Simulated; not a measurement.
# CdO (P6_3mc): notebook

The runs below take CdO through single point, equation of state, with PBEsol.

All numbers are computed with an electronic-structure code; they aren't measurements. Logs are shortened: lines on timing, memory, paths and dates and some standing lists are left out, and cuts for length are marked.

## 1. The crystal as given

The structure is hexagonal, space group P6_3mc (No. 186). Conventional cell: a = 3.644 Å, b = 3.644 Å, c = 5.728 Å, α = 90.00°, β = 90.00°, γ = 120.00°. Around Cd (site symmetry 3m) lie 4 O at 2.20 to 2.22 Å. O (site symmetry 3m) has 4 Cd at 2.20 to 2.22 Å as nearest neighbours.

Measurements of this composition are mostly on another form, of space group No. 225.

## 2. Single point, PBEsol, 15.48 Å³/atom (volume scaled by 0.94)

input.yaml reads:

```yaml
crystal:
  lattice:
    - [3.5695085438, 0.0, 0.0]
    - [-1.784754272, 3.091285078, 0.0]
    - [0.0, 0.0, 5.611553254]
  atoms:
    - { symbol: Cd, position: [0.3333333333, 0.6666666667, 0.99866152] }
    - { symbol: Cd, position: [0.6666666667, 0.3333333333, 0.49866152] }
    - { symbol: O, position: [0.3333333333, 0.6666666667, 0.38623848] }
    - { symbol: O, position: [0.6666666667, 0.3333333333, 0.88623848] }
hamiltonian:
  xc: pbesol
  pseudopotentials: { kind: paw }
kpoints:
  mp_grid: { grid: [8, 8, 5] }
scf:
  occupations: { method: fermi_dirac, width: 0.05 }
output:
  forces: true
  stress: true
  eigenvalues: true
```

Potentials or basis: built-in PAW.

Run with:

```bash
> dft run input.yaml --threads 2 --pin off --max-ram 5632MiB --backend cpu --events-out ev --progress --plain --runs-dir out
```

Output:

```text
Warning: RAYON_NUM_THREADS=2 ignored (pool sized by the plan → 2); use --threads N
Engine: dft, aarch64-unknown-linux-gnu
Pseudopotentials: kind: paw
Pseudopotential: Cd, paw, valence charge 20, recommended cutoff 420 eV (normal), Cd.paw
Pseudopotential: O, paw, valence charge 6, recommended cutoff 420 eV (normal), O.paw
Functional definition: PBEsol
  exchange = pbesol_x
  correlation = pbesol_c
Crystal: 4 atoms, lattice volume = 61.920 Å³
Basis set: ecut = 420 eV, 1201 PW (Γ), exchange–correlation on 48×48×80 points (8 copies of the dense FFT grid, shifted against one another)
Bands: 32, of which v1, the nominal top of the filled ones, is band 26 counted from 1 (25 counted from 0)
Symmetry: 12 space group operations
Space group: P63mc (ITA 186), of the structure as read, at distance tolerance 4.0e-5 Å
k-points: 30 of 320 (time reversal used)
Non-local potential: Cd, projectors of the file, l = 0: 3, l = 1: 2, l = 2: 2, l = 3: 1
Non-local potential: O, projectors of the file, l = 0: 2, l = 1: 2, l = 2: 1
PAW form: soft (Blöchl's): semilocal exchange-correlation on the pseudo side does not see the compensation charge
PAW frozen core: Cd, regenerated for the run's functional, and the local potential with it (the file was generated under x = pbe(κ = 0.804, μ = 0.2195149727645171), c = pbe(β = 0.06672455060314922))
PAW frozen core: O, regenerated for the run's functional, and the local potential with it (the file was generated under x = pbe(κ = 0.804, μ = 0.2195149727645171), c = pbe(β = 0.06672455060314922))
PAW one-centre angular grid: Cd, 590 points (default); XC on 64 Gauss nodes
PAW one-centre angular grid: O, 110 points (default); XC on 64 Gauss nodes
Initial density: superposition of atomic densities (neutral atoms: chi_scale 0, normalization atom), corrected by the library's trained network
Initial wavefunctions: pseudopotential atomic-orbital guess
Functional: x = pbesol(κ = 0.804, μ = 0.12345679012345678), c = pbesol(β = 0.046)
SCF iter   1: F=—  HF=-17488.752627 eV  |F-HF|=—  |Δ(HF+E_count)|=         —  Δρ=1.42e-2  dr2=1.12e-1  ethr=1.77e-3  ⟨swp⟩=5.8  Hψ=3569  notcnv=0  defer=4
preconditioner: auto → Resta (q_TF=auto, 2.650 Å⁻¹)  ε∞=5.4  [insulator: Δε(μ)=0.611 eV  Ē_g=13.472 eV  σ=0.050 eV  W_gap=0.78  n_scr=22 (ndim 8)  ℏωp=28.3 eV  f_vac=0.111  D(μ)=0.11/eV (n_scr^D=0)  ε∞_Penn≈5.4]
SCF iter   2: F=—  HF=-17488.726515 eV  |F-HF|=—  |Δ(HF+E_count)|=   2.61e-2  Δρ=3.10e-3  dr2=3.72e-3  ethr=2.15e-4  ⟨swp⟩=2.0  Hψ=1572  notcnv=0  defer=55
SCF iter   3: F=—  HF=-17488.725850 eV  |F-HF|=—  |Δ(HF+E_count)|=   6.65e-4  Δρ=1.16e-3  dr2=7.84e-4  ethr=7.15e-6  ⟨swp⟩=2.8  Hψ=1418  notcnv=0  defer=25
automatic band count: iteration 3 solves 31 bands in place of 32: the levels show a gap, and the empty bands left out lie too high to hold charge; the band table lists the bands solved (type scf.n_extra_bands for more)
SCF iter   4: F=—  HF=-17488.725812 eV  |F-HF|=—  |Δ(HF+E_count)|=   3.85e-5  Δρ=4.86e-4  dr2=1.79e-4  ethr=1.51e-6  ⟨swp⟩=1.0  Hψ=905  notcnv=0  defer=25
SCF iter   5: F=—  HF=-17488.725818 eV  |F-HF|=—  |Δ(HF+E_count)|=   6.05e-6  Δρ=1.07e-4  dr2=1.03e-5  ethr=3.44e-7  ⟨swp⟩=2.0  Hψ=1204  notcnv=0  defer=25
SCF iter   6: F=—  HF=-17488.725803 eV  |F-HF|=—  |Δ(HF+E_count)|=   1.52e-5  Δρ=1.81e-5  dr2=2.02e-7  ethr=1.98e-8  ⟨swp⟩=2.0  Hψ=1383  notcnv=0  defer=25
SCF iter   7: F=-17488.725803 eV  HF=-17488.725803 eV  |F-HF|=2.00e-8  |Δ(HF+E_count)|=   3.71e-7  Δρ=3.81e-6  dr2=1.18e-8  ethr=1.92e-10  ⟨swp⟩=7.5  Hψ=3748  notcnv=0
SCF 1 converged in 7 iterations: F = -17488.725803 eV  dr2 = 1.18e-8
SCF converged after 7 iterations
Free energy (F): -17488.725803 eV
Harris-Foulkes:  -17488.725803 eV  (|F-HF|=2.00e-8)
Internal energy: -17488.724662 eV  (E = F + TS)
E sigma→0 (E₀):  -17488.725233 eV
Entropy (-TS):   -0.001141 eV (-0.285 meV/atom)
Fermi energy:    9.657122 eV
--- Per-component energies (eV) ---
  E_band       = -855.209736
  E_kinetic    = 1358.937385
  E_local      = -7130.405342  (includes V_loc(G=0)·N_el)
  E_nonlocal   = 173.911450
  E_hartree    = 3262.138907
  E_xc         = -495.344475
  E_vxc        = -627.410722  (∫ρ·V_xc dr)
  E_paw        = -8334.884601  (= ΣΔE_a)
  E_vpaw       = -1154.525485  (= ΣTr[D̂ρ^β])
  E_aug_tail   = 0.004806  (compensation charges beyond the density's cutoff)
  E_ewald      = -6323.837285
  E_core_change = 0.754495  (= ΣΔE_core)
  E_smearing   = -0.001141  (= −TS)
  E_closure    = -0.000000  (closes the sum)
  Σ components = -17488.725803   (vs F -17488.725803, Δ=0.00e0)
--- Forces (eV/Å), atoms counted from 1 ---
  atom   1  Cd     0.00000000    -0.00000000    -0.02333868
  atom   2  Cd    -0.00000000     0.00000000    -0.02333868
  atom   3  O      0.00000000     0.00000000     0.02335894
  atom   4  O     -0.00000000    -0.00000000     0.02335894
  max |Σ_I F_I| component: 4.05e-5 eV/Å
--- Stress (GPa, compression-positive) ---
        4.686855      -0.000000       0.000000
       -0.000000       4.686855       0.000000
        0.000000       0.000000       4.230030
  P = ⅓ Tr σ = 4.5346 GPa (45.346 kbar)
--- Band table (eV; the first three rows and the last of 30) ---
  k-point 0: bands = ["-90.4514", "-90.4510", "-51.5935", "-51.5844", "-51.5739", "-51.5739", "-51.5722", "-51.5722", "-7.5888", "-7.2458", "2.3877", "2.3877", "2.4981", "2.5743", "2.5743", "3.3172", "3.3172", "3.6162", "3.6162", "3.7694", "5.2421", "8.8756", "8.8756", "9.2560", "9.4533", "9.5923", "9.5923", "13.6822", "16.2938", "21.4910", "21.4910"]
  k-point 1: bands = ["-90.4514", "-90.4510", "-51.5926", "-51.5852", "-51.5737", "-51.5737", "-51.5723", "-51.5723", "-7.5531", "-7.2752", "2.3942", "2.3942", "2.5016", "2.5449", "2.5449", "3.3552", "3.3571", "3.3571", "3.5995", "3.5995", "5.8386", "8.5470", "8.9448", "8.9448", "9.5255", "9.5255", "10.2860", "13.2802", "16.7378", "21.4629", "21.4629"]
  k-point 2: bands = ["-90.4513", "-90.4511", "-51.5903", "-51.5875", "-51.5733", "-51.5733", "-51.5728", "-51.5728", "-7.4622", "-7.3558", "2.4229", "2.4229", "2.4803", "2.4803", "2.5759", "2.8453", "3.4500", "3.4500", "3.5428", "3.5428", "6.8314", "7.7497", "9.1259", "9.1259", "9.3481", "9.3481", "11.3324", "12.3906", "17.8432", "19.4777", "21.4859"]
  k-point 29: bands = ["-90.4510", "-90.4510", "-51.5891", "-51.5888", "-51.5772", "-51.5768", "-51.5761", "-51.5755", "-7.1917", "-7.1784", "2.6452", "2.7202", "2.7646", "2.9961", "3.2344", "3.2463", "3.4415", "3.4500", "4.0047", "4.0291", "5.8722", "5.9632", "7.0004", "7.5224", "8.3752", "8.5482", "15.5491", "15.9122", "16.5713", "16.7171", "17.3938"]
```

It took 2.2 s on 2 threads of Arm Neoverse V2, shared host; peak memory 0.31 GiB.

Results:

```
Free energy            : -17488.7258 eV
Pressure               : 4.5 GPa
Largest force          : 0.023 eV/Å
Band gap on the k mesh : none (metal or under the smearing width)
```

Caveat: the pressure holds a Pulay correction of +0.4 GPa for the finite cutoff; the PAW data sets come from PBE, with cores solved anew for the run's functional, which leaves a small shift of forces and pressure.

## 3. Single point, PBEsol, 15.81 Å³/atom (volume scaled by 0.96)

Changes to input.yaml since step 2:

```diff
@@ -2,5 +2,5 @@
   lattice:
-    - [3.5695085438, 0.0, 0.0]
-    - [-1.784754272, 3.091285078, 0.0]
-    - [0.0, 0.0, 5.611553254]
+    - [3.5946467562, 0.0, 0.0]
+    - [-1.7973233781, 3.1130554085, 0.0]
+    - [0.0, 0.0, 5.6510725367]
   atoms:
```

Potentials or basis: built-in PAW.

Run with:

```bash
> dft run input.yaml --threads 2 --pin off --max-ram 5632MiB --backend cpu --events-out ev --progress --plain --runs-dir out
```

It took 2.2 s on 2 threads of Arm Neoverse V2, shared host; peak memory 0.31 GiB.

The run converged. Its results:

```yaml
Free_energy: -17488.7524 eV
Pressure: 2.0 GPa
Largest_force: 0.014 eV/Å
Band_gap_on_the_k_mesh: none (metal or under the smearing width)
```

Caveat: the pressure holds a Pulay correction of +0.4 GPa for the finite cutoff; the PAW data sets come from PBE, with cores solved anew for the run's functional, which leaves a small shift of forces and pressure.

## 4. Single point, PBEsol, 16.14 Å³/atom (volume scaled by 0.98)

Changes to input.yaml since step 3:

```diff
@@ -2,5 +2,5 @@
   lattice:
-    - [3.5946467562, 0.0, 0.0]
-    - [-1.7973233781, 3.1130554085, 0.0]
-    - [0.0, 0.0, 5.6510725367]
+    - [3.6194382069, 0.0, 0.0]
+    - [-1.8097191035, 3.1345254346, 0.0]
+    - [0.0, 0.0, 5.6900466824]
   atoms:
@@ -21 +21,5 @@
   eigenvalues: true
+  write_density: true
+  write_potential: true
+  elf: true
+  volumetric_format: npy
```

Run with:

```bash
> dft run input.yaml --threads 2 --pin off --max-ram 5632MiB --backend cpu --events-out ev --progress --plain --runs-dir out
```

Run time: 3.2 s. Hardware: 2 threads of Arm Neoverse V2, shared host; peak memory 0.32 GiB.

The run converged. Its results:

| Quantity | Value |
| --- | --- |
| Free energy | -17488.7594 eV |
| Pressure | -0.3 GPa |
| Largest force | 0.005 eV/Å |
| Band gap on the k mesh | none (metal or under the smearing width) |

Caveat: the pressure holds a Pulay correction of +0.4 GPa for the finite cutoff; the PAW data sets come from PBE, with cores solved anew for the run's functional, which leaves a small shift of forces and pressure.

## 5. Single point, PBEsol, 16.47 Å³/atom

Changes to input.yaml since step 4:

```diff
@@ -2,5 +2,5 @@
   lattice:
-    - [3.6194382069, 0.0, 0.0]
-    - [-1.8097191035, 3.1345254346, 0.0]
-    - [0.0, 0.0, 5.6900466824]
+    - [3.6438946123, 0.0, 0.0]
+    - [-1.8219473062, 3.155705303, 0.0]
+    - [0.0, 0.0, 5.72849411]
   atoms:
```

Run with:

```bash
> dft run input.yaml --threads 2 --pin off --max-ram 5632MiB --backend cpu --events-out ev --progress --plain --runs-dir out
```

Wall time 3.2 s (2 threads of Arm Neoverse V2, shared host); peak memory 0.31 GiB.

The run converged. Its results:

```yaml
Free_energy: -17488.7488 eV
Pressure: -2.3 GPa
Band_gap_on_the_k_mesh: none (metal or under the smearing width)
```

Caveat: the pressure holds a Pulay correction of +0.4 GPa for the finite cutoff; the PAW data sets come from PBE, with cores solved anew for the run's functional, which leaves a small shift of forces and pressure.

## 6. Single point, PBEsol, 16.80 Å³/atom (volume scaled by 1.02)

Changes to input.yaml since step 5:

```diff
@@ -2,5 +2,5 @@
   lattice:
-    - [3.6438946123, 0.0, 0.0]
-    - [-1.8219473062, 3.155705303, 0.0]
-    - [0.0, 0.0, 5.72849411]
+    - [3.668027068, 0.0, 0.0]
+    - [-1.834013534, 3.1766046227, 0.0]
+    - [0.0, 0.0, 5.7664322627]
   atoms:
@@ -21,5 +21 @@
   eigenvalues: true
-  write_density: true
-  write_potential: true
-  elf: true
-  volumetric_format: npy
```

Potentials or basis: built-in PAW.

Run with:

```bash
> dft run input.yaml --threads 2 --pin off --max-ram 5632MiB --backend cpu --events-out ev --progress --plain --runs-dir out
```

It took 2.4 s on 2 threads of Arm Neoverse V2, shared host; peak memory 0.31 GiB.

Results (log left out):

| Item | Value |
| --- | --- |
| Free energy | -17488.7224 eV |
| Pressure | -4.1 GPa |
| Largest force | 0.010 eV/Å |
| Band gap on the k mesh | none (metal or under the smearing width) |

Caveat: the pressure holds a Pulay correction of +0.4 GPa for the finite cutoff; the PAW data sets come from PBE, with cores solved anew for the run's functional, which leaves a small shift of forces and pressure.

## 7. Single point, PBEsol, 17.13 Å³/atom (volume scaled by 1.04)

Changes to input.yaml since step 6:

```diff
@@ -2,5 +2,5 @@
   lattice:
-    - [3.668027068, 0.0, 0.0]
-    - [-1.834013534, 3.1766046227, 0.0]
-    - [0.0, 0.0, 5.7664322627]
+    - [3.691846093, 0.0, 0.0]
+    - [-1.8459230465, 3.1972325034, 0.0]
+    - [0.0, 0.0, 5.8038776773]
   atoms:
```

Run with:

```bash
> dft run input.yaml --threads 2 --pin off --max-ram 5632MiB --backend cpu --events-out ev --progress --plain --runs-dir out
```

Run time: 2.4 s. Hardware: 2 threads of Arm Neoverse V2, shared host; peak memory 0.32 GiB.

The run converged. Its results:

```yaml
Free_energy: -17488.6822 eV
Pressure: -5.7 GPa
Largest_force: 0.017 eV/Å
Band_gap_on_the_k_mesh: none (metal or under the smearing width)
```

Caveat: the pressure holds a Pulay correction of +0.4 GPa for the finite cutoff; the PAW data sets come from PBE, with cores solved anew for the run's functional, which leaves a small shift of forces and pressure.

## 8. Single point, PBEsol, 17.46 Å³/atom (volume scaled by 1.06)

Changes to input.yaml since step 7:

```diff
@@ -2,5 +2,5 @@
   lattice:
-    - [3.691846093, 0.0, 0.0]
-    - [-1.8459230465, 3.1972325034, 0.0]
-    - [0.0, 0.0, 5.8038776773]
+    - [3.7153616703, 0.0, 0.0]
+    - [-1.8576808352, 3.2175975907, 0.0]
+    - [0.0, 0.0, 5.8408460477]
   atoms:
@@ -21 +21,5 @@
   eigenvalues: true
+  write_density: true
+  write_potential: true
+  elf: true
+  volumetric_format: npy
```

Run with:

```bash
> dft run input.yaml --threads 2 --pin off --max-ram 5632MiB --backend cpu --events-out ev --progress --plain --runs-dir out
```

Run time: 3.4 s. Hardware: 2 threads of Arm Neoverse V2, shared host; peak memory 0.33 GiB.

Results (log left out):

- Free energy: -17488.6296 eV
- Pressure: -7.1 GPa
- Largest force: 0.024 eV/Å
- Band gap on the k mesh: none (metal or under the smearing width)

Caveat: the pressure holds a Pulay correction of +0.4 GPa for the finite cutoff; the PAW data sets come from PBE, with cores solved anew for the run's functional, which leaves a small shift of forces and pressure.

## 9. Equation of state, PBEsol

Potentials or basis: built-in PAW.

No new run: the results of the series are fitted here.

Results:

| Item | Value |
| --- | --- |
| Equilibrium volume | 16.10 Å³/atom |
| Bulk modulus at fixed shape and positions | 106 GPa |
| Pressure derivative of the bulk modulus | 4.7 |

Energy against volume, from the lowest point:
```
volume (Å³/atom)  energy (meV/atom)
          15.480               8.41
          15.809               1.75
          16.139               0.00
          16.468               2.65
          16.797               9.26
          17.127              19.30
          17.456              32.45
```

Caveat: the cell was scaled at fixed shape and fractional positions, which overstates the stiffness of a crystal with free parameters, most of all of layers and chains.
